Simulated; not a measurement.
**LiB: what symmetry allows forces and stress to be**

```yaml
crystal:
  lattice:
    - [4.00970, 0.00000, 0.00000]
    - [-2.00485, 3.47251, 0.00000]
    - [0.00000, 0.00000, 3.09538]
  atoms:
    - { symbol: Li, position: [0.35578, 0.66667, 0.25000] }
    - { symbol: Li, position: [0.66667, 0.33333, 0.75000] }
    - { symbol: B, position: [0.00000, 0.00000, 0.25000] }
    - { symbol: B, position: [0.00000, 0.00000, 0.75000] }
```

Computed with DFT PBE, scalar-relativistic, plane waves, PAW.

Settings: cutoff 420 eV, Γ-centred mesh 12×12×12 on the computed 4-atom cell, Gaussian smearing of 0.10 eV; no spin polarisation.

This distorted cell has space group Pm, with 2 operations.

Problem. Without a calculation: in which directions can each atom feel a force?

Solution. A force must be left unchanged by every operation that keeps its atom in place, so it lies in the space that those operations leave fixed. Atoms that the group maps onto each other feel forces of one size.
| atom | site symmetry | operations at the site | equivalent to atom | allowed force (Cartesian) |
| --- | --- | --- | --- | --- |
| Li1 | m | 2 | 1 | in the plane normal to (0.00, 0.00, 1.00) |
| Li2 | m | 2 | 2 | in the plane normal to (0.00, 0.00, 1.00) |
| B3 | m | 2 | 3 | in the plane normal to (0.00, 0.00, 1.00) |
| B4 | m | 2 | 4 | in the plane normal to (0.00, 0.00, 1.00) |

That leaves 8 independent force components of 12, tied by 2 conditions that the forces sum to zero, so 6 remain. A relaxation in this cell that keeps the symmetry moves the atoms in these directions alone.

Problem. And the stress tensor?

Solution. It must be invariant under the point group, which leaves 4 independent components: yz, xz vanish.

Problem. Do the computed values obey this?

Solution. Yes. Forces (eV/Å):
```
Li1 -0.307 -0.020  0.000
Li2  0.087 -0.008  0.000
B3   0.237  0.028  0.000
B4  -0.017  0.000  0.000
```

Stress (GPa, compression positive, xx yy zz yz xz xy): 0.30 0.14 2.79 0.00 0.00 -0.03. The program imposes the same operations on density, forces and stress, so this confirms the analysis and is no independent test of the calculation.

Run time: the PBE single point behind this (4 atoms in its input) needed 20 s of wall time on one thread (processor not recorded). The program was a development build.
